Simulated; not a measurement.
**La2Sb (I4/mmm): a single-point run**

Aim: a sound single-point run of La2Sb (I4/mmm). The structure is shown as the input types it.

Computed with an electronic-structure code (DFT r2SCAN, scalar-relativistic, plane waves, PAW, unless a step's input says otherwise).

### 1 The system as given

Symmetry: I4/mmm, No. 139, tetragonal system. Conventional cell: a = 4.656 Å, b = 4.656 Å, c = 18.305 Å, α = 90.00°, β = 90.00°, γ = 90.00°. La (site symmetry mmm) is surrounded by 4 La at 3.29 Å and 4 Sb at 3.44 Å. Around La (site symmetry 4mm) lie 5 Sb at 3.35 to 3.38 Å. Sb (site symmetry 4mm) has 9 La at 3.35 to 3.44 Å in its first shell of neighbours.

Coordinates:

```
La Sb
1.0
    -2.32816    2.32816    9.15236
     2.32816   -2.32816    9.15236
     2.32816    2.32816   -9.15236
La Sb
4 2
Direct
  0.50000 0.00000 0.50000
  0.00000 0.50000 0.50000
  0.32104 0.32104 0.00000
  0.67896 0.67896 0.00000
  0.13829 0.13829 0.00000
  0.86171 0.86171 0.00000
```

### 2 Running it

input.yaml reads:

```yaml
crystal:
  lattice:
    - [-2.3281621344, 2.3281621344, 9.1523597131]
    - [2.3281621344, -2.3281621344, 9.1523597131]
    - [2.3281621344, 2.3281621344, -9.1523597131]
  atoms:
    - { symbol: La, position: [0.5, 0.0, 0.5] }
    - { symbol: La, position: [0.0, 0.5, 0.5] }
    - { symbol: La, position: [0.3210410486, 0.3210410486, 0.0] }
    - { symbol: La, position: [0.6789589514, 0.6789589514, 0.0] }
    - { symbol: Sb, position: [0.1382859372, 0.1382859372, 0.0] }
    - { symbol: Sb, position: [0.8617140628, 0.8617140628, 0.0] }
basis:
  ecutwfc: 500
  ecutrho_ratio: 4
kpoints:
  mp_grid: { grid: [8, 8, 8] }
hamiltonian:
  xc: r2scan
scf:
  occupations: { method: gaussian, width: 0.05 }
  convergence: { dr2_threshold: 1.0e-14 }
  max_iter: 50
output:
  forces: true
  stress: true
```

On the command line:

```bash
> dft run input.yaml --threads 4 --pin off --max-ram 7168MiB --backend cpu --events-out ev --progress --plain --runs-dir out
```

**Question.** How will this run end, and is anything wrong with its input?

The program finished normally. Convergence says nothing about whether the input makes sense.

In the input, scf.convergence.dr2_threshold is 1.0e-14. The risk: threshold needlessly tight. Once met, so tight a threshold does no harm; it costs cycles.

The test: delete scf.convergence.dr2_threshold (the default then holds).

Time and hardware: one of the runs behind this, the r2SCAN single point (6 atoms in its input), needed 2.1 min of wall time on 4 threads of Arm Neoverse V1, with a peak memory of 2.2 GiB. The host was shared, and the program was a development build.
